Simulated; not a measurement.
Bicrystals of relaxed bulk Al (Fm-3m, 16.50 Å³/atom, gap on the mesh 0.00 eV): one grain is mirrored in the boundary plane and shifted (fractions of the plane's cell), where said the two species change places in it, close atoms are joined, tilt boundaries are opened by 0.15 Å, then atoms and the cell's height are relaxed. Energies are the mean of the cell's two boundaries over the bulk on a matched mesh; other shifts may lie lower.

The calculation used DFT PBE, scalar-relativistic, plane waves, PAW.

Plane waves to 420 eV, a k mesh through Γ of 12×12×2 on the computed 22-atom cell and Gaussian smearing (0.10 eV); no spin polarisation.

Start (Σ11 (311), mirror on a plane, shift [0, 0]):

```
Al
1.0
     2.85774    0.00000    0.00000
    -1.42887    4.73903    0.00000
     0.00000    0.00000   27.10799
Al
22
Direct
  0.00000 0.00000 0.00000
  0.18182 0.36364 0.13485
  0.36364 0.72727 0.26971
  0.45455 0.90909 0.08990
  0.09091 0.18182 0.31466
  0.27273 0.54545 0.44952
  0.63636 0.27273 0.22476
  0.81818 0.63636 0.35961
  0.72727 0.45455 0.04495
  0.90909 0.81818 0.17981
  0.54545 0.09091 0.40456
  0.18182 0.36364 0.85961
  0.36364 0.72727 0.72476
  0.45455 0.90909 0.90456
  0.09091 0.18182 0.67981
  0.27273 0.54545 0.54495
  0.63636 0.27273 0.76971
  0.81818 0.63636 0.63485
  0.72727 0.45455 0.94952
  0.90909 0.81818 0.81466
  0.54545 0.09091 0.58990
  0.00000 0.00000 0.50000
```

Problem. Relax it.

Solution. The free energy falls by 4 meV/atom.

```
boundary energy (mJ/m²) : 194
excess width (Å)        : 0.11
gap on the mesh (eV)    : 0
```

Relaxed structure:
```yaml
crystal:
  lattice:
    - [2.85774, 0.00000, 0.00000]
    - [-1.42887, 4.73903, 0.00000]
    - [0.00000, 0.00000, 27.02115]
  atoms:
    - { symbol: Al, position: [0.99622, 0.99244, 0.99747] }
    - { symbol: Al, position: [0.18063, 0.36125, 0.13578] }
    - { symbol: Al, position: [0.36373, 0.72745, 0.26958] }
    - { symbol: Al, position: [0.45411, 0.90821, 0.08911] }
    - { symbol: Al, position: [0.09104, 0.18209, 0.31545] }
    - { symbol: Al, position: [0.27354, 0.54709, 0.44786] }
    - { symbol: Al, position: [0.63594, 0.27188, 0.22541] }
    - { symbol: Al, position: [0.81899, 0.63798, 0.35920] }
    - { symbol: Al, position: [0.72618, 0.45237, 0.04710] }
    - { symbol: Al, position: [0.90859, 0.81717, 0.17952] }
    - { symbol: Al, position: [0.54558, 0.09115, 0.40584] }
    - { symbol: Al, position: [0.18101, 0.36202, 0.85920] }
    - { symbol: Al, position: [0.36406, 0.72812, 0.72541] }
    - { symbol: Al, position: [0.45442, 0.90885, 0.90584] }
    - { symbol: Al, position: [0.09141, 0.18283, 0.67952] }
    - { symbol: Al, position: [0.27382, 0.54763, 0.54710] }
    - { symbol: Al, position: [0.63627, 0.27255, 0.76958] }
    - { symbol: Al, position: [0.81937, 0.63875, 0.63578] }
    - { symbol: Al, position: [0.72646, 0.45291, 0.94786] }
    - { symbol: Al, position: [0.90896, 0.81791, 0.81545] }
    - { symbol: Al, position: [0.54589, 0.09179, 0.58911] }
    - { symbol: Al, position: [0.00378, 0.00756, 0.49747] }
```

Small energy differences in metals hang on the k mesh (about 10 mJ/m² or 1 to 2 meV/atom on the mesh of the relaxation).

Time: 3.4 min on 4 threads of Arm Neoverse V2, with other jobs on the host, peak memory 1.6 GiB.